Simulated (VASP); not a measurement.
A run of VASP 6.6.1:

The input INCAR:

```
PREC = Accurate
ENCUT = 520
EDIFF = 1E-7
ISMEAR = 0
SIGMA = 0.05
LREAL = F
LASPH = T
NELM = 100
ALGO = Normal
ISIF = 2
LWAVE = F
LCHARG = F
GGA = PS
NBANDS = 50
```

File KPOINTS:

```
regular mesh
0
Gamma
  5 5 5
```

File POSCAR:

```
LiLuO2
1.0
   -2.1715237723      2.1715237723      4.9628325733
    2.1715237723     -2.1715237723      4.9628325733
    2.1715237723      2.1715237723     -4.9628325733
Li Lu O
2 2 4
Direct
    0.2500000000      0.7500000000      0.5000000000
    0.5000000000      0.5000000000      0.0000000000
    1.0000000000      1.0000000000      1.0000000000
    0.7500000000      0.2500000000      0.5000000000
    0.7746419462      0.7746419462      0.0000000000
    0.2253580538      0.2253580538      1.0000000000
    0.5246419462      0.0246419462      0.5000000000
    0.9753580538      0.4753580538      0.5000000000
```

Potentials or basis: VASP PAW PBE potentials, release 64 (Li_sv, Lu, O).

Command:

```sh
$ cat potpaw_PBE.64/Li_sv/POTCAR potpaw_PBE.64/Lu/POTCAR potpaw_PBE.64/O/POTCAR > POTCAR
$ mpirun -np 1 vasp_std > vasp.out
```

Hardware: 1 thread of Intel(R) Xeon(R) 6975P-C (Granite Rapids), on a shared host.

Task: How long does it take, and how much memory?

Result: It took 100 s on 1 thread of Intel(R) Xeon(R) 6975P-C (Granite Rapids) (shared host), peak memory 0.36 GiB. Counts: scf iterations 18, k points 18.
